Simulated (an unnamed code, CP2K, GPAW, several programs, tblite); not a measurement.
**What each method gives for BaCu2S2 (I4/mmm)**

A 5-atom cell of BaCu2S2 (I4/mmm) from a materials database, relaxed with r2SCAN in the unnamed code, was computed with several methods. The symmetry is I4/mmm (No. 139, tetragonal); a = 3.888 Å, c = 12.641 Å in the conventional setting, 19.11 Å³ an atom. Ba is surrounded by 8 S at 3.27 Å; Cu is surrounded by 4 S at 2.39 Å; S is surrounded by 4 Cu at 2.39 Å and 4 Ba at 3.27 Å. The values are computed, spin-unpolarised, and not measurements.

Space group I4/mmm (No. 139). a = 3.888 Å, b = 3.888 Å, c = 12.641 Å, α = 90.00°, β = 90.00°, γ = 90.00°

| atom | site | symmetry | x | y | z |
| --- | --- | --- | --- | --- | --- |
| Ba | 2a | 4/mmm | 0.0000 | 0.0000 | 0.0000 |
| Cu | 4d | -4m2 | 0.0000 | 0.5000 | 0.2500 |
| S | 4e | 4mm | 0.5000 | 0.5000 | 0.1402 |

Gaps and times are for a single point on this cell; volume and bulk modulus come from each method's own relaxation or energy curve at fixed shape, which is too stiff where a cell has free coordinates or axes. Times are rough, from shared hosts (Arm Neoverse V2), and each method has its own mesh and cell size. A dagger marks a closed or tiny gap in a crystal that DFT finds insulating: a failure of the method or a wrong SCF state. A double dagger marks a value from a curve with shape and coordinates held. GFN2-xTB (tblite) treats a cluster of cells at its zone centre, which samples few k points: where these miss a band edge, the gap comes out too large for that reason alone. Gaps from k meshes are read at a limited set of points (mesh, symmetry points, PBE's band edges), so each method's own least gap may be somewhat smaller. xTB and the PM methods were fitted mostly to molecules, and can miss a solid's gap by electronvolts. Minimal bases can be far off for gaps. GLLB-SC's gap includes the derivative discontinuity. d marks a direct gap, i an indirect one (no mark: not told apart), a dash a value that wasn't computed or didn't pass its checks.

```csv
method,kind,gap (eV),own volume (Å³/atom),bulk modulus (GPa),atoms computed,processor time
"light PBE (260 eV, its own mesh)",light plane-wave,0.62 d,–,–,5,2 s
PBE,semilocal,0.52 d,19.36,72‡,5,25 s
GFN2-xTB (tblite),tight binding,0.04†,–,–,90,–
PBE/SZV (CP2K),small basis,overlap 0.02†,–,–,5,–
r2SCAN,semilocal,0.74 d,19.11,78‡,5,51 s
GLLB-SC (GPAW),model potential,2.07,–,–,5,–
PBE/DZVP (CP2K),small basis,0.57 d,19.79‡,69‡,5,–
```

Against r2SCAN (0.74 eV) and with closed or daggered gaps left aside, the nearest gap at the points sampled is that of light PBE (260 eV, its own mesh) (-0.12 eV) and the farthest that of GLLB-SC (GPAW) (+1.33 eV). r2SCAN is only a yardstick of convenience: semilocal gaps usually lie below measured ones, which GLLB-SC and hybrids aim to mend.

Volumes against r2SCAN's: PBE +1.3 %.

Runs without a result: GFN1-xTB (tblite) (single point), PM7 (MOPAC) (single point).

Spin-orbit coupling is left out.
